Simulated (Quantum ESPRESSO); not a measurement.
# AlP (F-43m) in Quantum ESPRESSO: a series of runs, part 3 of 3

Quantum ESPRESSO 7.5. Earlier steps stand in the parts before.

**6. Dielectric tensor, PBE**

pw.in reads:

```
&CONTROL
  calculation = 'scf'
  prefix = 'pwscf'
  outdir = './tmp'
  pseudo_dir = './pseudo'
  tprnfor = .true.
  tstress = .true.
  disk_io = 'low'
/
&SYSTEM
  ibrav = 0
  nat = 2
  ntyp = 2
  ecutwfc = 45
  ecutrho = 360
  nbnd = 9
  occupations = 'smearing'
  smearing = 'fd'
  degauss = 0.00367493
/
&ELECTRONS
  conv_thr = 4d-10
  electron_maxstep = 120
  mixing_beta = 0.5
/
ATOMIC_SPECIES
P     30.9738 p_pbe_v1.5.uspp.F.UPF
Al    26.9815 al_pbe_v1.uspp.F.UPF
CELL_PARAMETERS angstrom
   0.0000000000    2.7255000000    2.7255000000
   2.7255000000    0.0000000000    2.7255000000
   2.7255000000    2.7255000000    0.0000000000
ATOMIC_POSITIONS angstrom
P      4.0882500000    4.0882500000    4.0882500000
Al     0.0000000000    0.0000000000    0.0000000000
K_POINTS automatic
10 10 10 0 0 0
```

scf2.in reads:

```
&CONTROL
  calculation = 'scf'
  prefix = 'pwscf'
  outdir = './tmp'
  pseudo_dir = './pseudo'
  tprnfor = .true.
  tstress = .true.
  disk_io = 'low'
/
&SYSTEM
  ibrav = 0
  nat = 2
  ntyp = 2
  ecutwfc = 45
  ecutrho = 360
  nbnd = 9
  occupations = 'fixed'
/
&ELECTRONS
  conv_thr = 1d-13
  electron_maxstep = 120
  mixing_beta = 0.5
  startingpot = 'file'
  startingwfc = 'file'
/
ATOMIC_SPECIES
P     30.9738 p_pbe_v1.5.uspp.F.UPF
Al    26.9815 al_pbe_v1.uspp.F.UPF
CELL_PARAMETERS angstrom
   0.0000000000    2.7255000000    2.7255000000
   2.7255000000    0.0000000000    2.7255000000
   2.7255000000    2.7255000000    0.0000000000
ATOMIC_POSITIONS angstrom
P      4.0882500000    4.0882500000    4.0882500000
Al     0.0000000000    0.0000000000    0.0000000000
K_POINTS automatic
10 10 10 0 0 0
```

ph.in reads:

```
dielectric of AlP
&INPUTPH
  prefix = 'pwscf'
  outdir = './tmp'
  tr2_ph = 1d-18
  fildyn = 'dyn'
  niter_ph = 90
  alpha_mix(1) = 0.7
  epsil = .true.
  trans = .false.
  zeu = .true.
/
0.0000000000 0.0000000000 0.0000000000
```

Potentials or basis: GBRV 1.5 PBE.

Launch:

```
$ OMP_NUM_THREADS=1 pw.x -in pw.in > pw.out
$ OMP_NUM_THREADS=1 pw.x -in scf2.in > scf2.out
$ OMP_NUM_THREADS=1 ph.x -in ph.in > ph.out
```

pw.out:

```text
This program is part of the open-source Quantum ESPRESSO suite
     for quantum simulation of materials; please cite
[... 9 lines left out ...]
     --------------------
     sticks:   dense  smooth     PW     G-vecs:    dense   smooth      PW
     Sum        1303     661    199                31283    11113    1917

     Using Slab Decomposition

     bravais-lattice index     =            0
     lattice parameter (alat)  =       7.2838  a.u.
     unit-cell volume          =     273.2531 (a.u.)^3
     number of atoms/cell      =            2
     number of atomic types    =            2
     number of electrons       =         8.00
     number of Kohn-Sham states=            9
     kinetic-energy cutoff     =      45.0000  Ry
     charge density cutoff     =     360.0000  Ry
     scf convergence threshold =      4.0E-10
     mixing beta               =       0.5000
     number of iterations used =            8  plain     mixing
     Exchange-correlation= SLA  PW   PBE  PBE
                           (   1   4   3   4   0   0   0)

     celldm(1)=   7.283834  celldm(2)=   0.000000  celldm(3)=   0.000000
     celldm(4)=   0.000000  celldm(5)=   0.000000  celldm(6)=   0.000000

     crystal axes: (cart. coord. in units of alat)
               a(1) = (   0.000000   0.707107   0.707107 )
               a(2) = (   0.707107   0.000000   0.707107 )
               a(3) = (   0.707107   0.707107   0.000000 )

     reciprocal axes: (cart. coord. in units 2 pi/alat)
               b(1) = ( -0.707107  0.707107  0.707107 )
               b(2) = (  0.707107 -0.707107  0.707107 )
               b(3) = (  0.707107  0.707107 -0.707107 )

     PseudoPot. # 1 for P  read from file:
     p_pbe_v1.5.uspp.F.UPF
     Pseudo is Ultrasoft + core correction, Zval =  5.0
     Generated by new atomic code, or converted to UPF format
[... 90 lines left out ...]
     Starting wfcs are    8 randomized atomic wfcs +    1 random wfcs

     Self-consistent Calculation

     iteration #  1     ecut=    45.00 Ry     beta= 0.50
     Davidson diagonalization with overlap
     ethr =  1.00E-02,  avg # of iterations =  5.8

     total energy              =     -22.30386070 Ry
     estimated scf accuracy    <       0.09380418 Ry
[... 43 lines left out ...]
     iteration #  8     ecut=    45.00 Ry     beta= 0.50
     Davidson diagonalization with overlap
     ethr =  2.00E-11,  avg # of iterations =  2.6

     End of self-consistent calculation

          k = 0.0000 0.0000 0.0000 (  1411 PWs)   bands (ev):

    -6.4978   5.0611   5.0611   5.0611   8.3758   9.6070   9.6070   9.6070
    13.8872

          k = 0.0707 0.0707-0.0707 (  1405 PWs)   bands (ev):
[... 146 lines left out ...]
    -4.1305  -0.2833   2.9292   2.9292   6.6340   7.5205  16.1294  16.1295
    17.1143

          k = 0.2828 0.1414 0.0000 (  1379 PWs)   bands (ev):

    -5.7836   2.2796   3.6705   4.4615   8.9886   9.8033  10.7294  11.1471
    12.8530

          k = 0.3536 0.2121-0.0707 (  1389 PWs)   bands (ev):
[... 71 lines left out ...]
    -4.0841   0.0567   1.9618   2.2670   8.9207  10.0177  12.0106  12.2527
    16.3419

     the Fermi energy is     5.8701 ev

!    total energy              =     -22.31714737 Ry
     estimated scf accuracy    <          2.3E-11 Ry
     smearing contrib. (-TS)   =      -0.00000000 Ry
     internal energy E=F+TS    =     -22.31714737 Ry

     The total energy is F=E-TS. E is the sum of the following terms:
     one-electron contribution =       3.55822155 Ry
     hartree contribution      =       1.84798409 Ry
     xc contribution           =     -10.25464250 Ry
     ewald contribution        =     -17.46871052 Ry

     convergence has been achieved in   8 iterations

     Forces acting on atoms (cartesian axes, Ry/au):

     atom    1 type  1   force =    -0.00000000   -0.00000000   -0.00000000
     atom    2 type  2   force =     0.00000000    0.00000000    0.00000000

     Total force =     0.000000     Total SCF correction =     0.000000

     Computing stress (Cartesian axis) and pressure

          total   stress  (Ry/bohr**3)                   (kbar)     P=       26.22
   0.00017826   0.00000000   0.00000000           26.22        0.00        0.00
  -0.00000000   0.00017826  -0.00000000           -0.00       26.22       -0.00
   0.00000000  -0.00000000   0.00017826            0.00       -0.00       26.22

=------------------------------------------------------------------------------=
   JOB DONE.
=------------------------------------------------------------------------------=
```

It took 2.3 min on 1 thread of Intel Xeon at 2.50GHz (Skylake/Cascade Lake), shared host; peak memory 0.17 GiB.

Results:

```
Free energy                             : -303.6403 eV
Pressure                                : 2.6 GPa
Band gap on the k mesh                  : 1.57 eV, indirect (least direct gap 3.31 eV)
Electronic dielectric tensor (diagonal) : 8.16
Born charges (mean of the diagonal)     : P -2.23; Al +2.22 e
```

Electronic dielectric tensor:
```
8.16 0.00 0.00
0.00 8.16 0.00
0.00 0.00 8.16
```

Born effective charge tensors (e):
atom 1, P
```
-2.23  0.00  0.00
 0.00 -2.23  0.00
 0.00  0.00 -2.23
```
atom 2, Al
```
2.22 0.00 0.00
0.00 2.22 0.00
0.00 0.00 2.22
```

Caveat: on a mesh that holds Γ this program's dielectric tensor can be off by some percent beyond the error of the mesh.

**7. The runs side by side**

```csv
k mesh,mesh quality,gap on the mesh (eV),pressure (GPa)
2 × 2 × 2,coarse,1.37,8.8
4 × 4 × 4,coarse,1.55,3.0
6 × 6 × 6,not flagged,1.57,2.7
8 × 8 × 8,not flagged,1.57,2.6
10 × 10 × 10,not flagged,1.57,2.6
```

Alike in all rows: task dielectric tensor; level PBE; potentials or basis GBRV 1.5 PBE; no spin polarisation; cell as given; cutoff (eV) 612; smearing fermi-dirac 0.05 eV.

Caveats: some runs use coarse meshes; on a mesh that holds Γ this program's dielectric tensor can be off by some percent beyond the error of the mesh (some runs); the cell is more than 3 GPa from zero pressure, which shifts response properties (some runs).

Total energies depend on the potentials used, so only differences within one code and one set of settings carry meaning.

**8. Against experiment**

Step 4. Measured gap of AlP: 2.505 eV (indirect; 4.2 K; a printed reference work, data compilation). This calculation gives 1.57 eV (-0.94 eV). The value is that of PBE on a finite k mesh, which can miss the band edges, without temperature or zero-point motion. Semilocal functionals fall short of measured gaps as a rule. Measured high-frequency dielectric constant of AlP: 7.56 (a printed reference work, textbook). This calculation gives 8.97 (+18.6 %).

Step 5. Against the measured gap of AlP, 2.505 eV (indirect; 4.2 K; a printed reference work, data compilation), the calculated 1.57 eV is off by -0.93 eV. The value is that of PBE on a finite k mesh, which can miss the band edges, without temperature or zero-point motion. Semilocal functionals fall short of measured gaps as a rule. A measured high-frequency dielectric constant of AlP is 7.56 (a printed reference work, textbook); the calculated 8.32 misses it by +10.1 %.

Step 6. Measured gap of AlP: 2.505 eV (indirect; 4.2 K; a printed reference work, data compilation). This calculation gives 1.57 eV (-0.93 eV). The value is that of PBE on a finite k mesh, which can miss the band edges, without temperature or zero-point motion. Semilocal functionals fall short of measured gaps as a rule. A measured high-frequency dielectric constant of AlP is 7.56 (a printed reference work, textbook); the calculated 8.16 misses it by +7.9 %.
